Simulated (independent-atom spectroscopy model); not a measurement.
Model calculation of the refractive index n = 1 − δ + i β from Henke atomic scattering factors, independent atoms; the tables cover 30 eV to 30 keV.

The intended calculation: PbCO₃, density 6.604 g/cm³, photon energy 1486.7 eV.

Question: This was typed. What does the program do?

```yaml
formula: PbCO3
density: 0.6604   # g/cm3
photon_energy: 1486.7   # eV
```

Answer: It runs and returns δ = 4.099e-05, β = 1.010e-05. The density was typed ten times too small, and δ and β scale with it. The sound input gives δ = 4.099e-04 and β = 1.010e-04.
